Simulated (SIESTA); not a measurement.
AgAu under changes of volume

One of the cells (17.408 Å³/atom); the others are scaled copies at fixed shape and fractional positions:

```xyz
2
Lattice="1.4576 0.8415 4.7306 -1.4576 0.8415 4.7306 0.0000 -1.6831 4.7306" Properties=species:S:1:pos:R:3 pbc="T T T"
Au    0.0000    0.0000    7.0960
Ag    0.0000    0.0000    0.0000
```

The cell comes from a database or a generator and needn't be the stable form of this composition.

- Program: SIESTA 5.4.2
- Functional: LDA
- Potentials or basis: PseudoDojo 0.4 standard (LDA files)
- Basis: DZP (energy shift 0.003 Ry; two zetas on semicore shells)
- Grid cutoff: 800 Ry
- Energy shift: 0.003 Ry
- k mesh: 11 × 11 × 11
- Occupations: fermi-dirac, width 0.05 eV
- Spin: no spin polarisation

```csv
volume (Å³/atom),energy over the lowest point (meV/atom),pressure (GPa)
16.364,0.00,0.1
16.712,3.38,-3.2
17.060,?,?
17.408,29.58,-8.5
17.756,50.46,-10.7
18.104,75.88,-12.7
18.453,105.29,-14.3
```

Q: What does the run at 17.060 Å³/atom give?

A: Energy over the lowest point 13.55 meV/atom; pressure -6.1 GPa.

Worked out: A Birch-Murnaghan fit of order 3 (a polynomial in V^(-2/3)) to the other rows has its minimum at 16.37 Å³/atom with B0 = V·E''(V) = 164 GPa and B' = 5.4 at fixed shape and positions, which overstates the stiffness. It gives 13.56 meV/atom at 17.060 Å³/atom, against the run's 13.55, and -dE/dV = -6.1 GPa, against -6.1.

Energies are extrapolated to zero smearing.

Caveats: short orbitals over semicore shells can move pressures by several GPa; the basis of atomic orbitals isn't converged, which shifts pressures, moduli and gaps.

Timing: 7 timed runs behind this (LDA single point; inputs of 2 atoms) took 2.9 to 4.3 min of wall time each (median 3.8 min), on one thread of Intel Xeon Platinum 8259CL (Skylake/Cascade Lake). Launch command of the longest: `siesta < AgAu.fdf > AgAu.out 2>&1`. The hosts were shared with other jobs, which can slow a run.
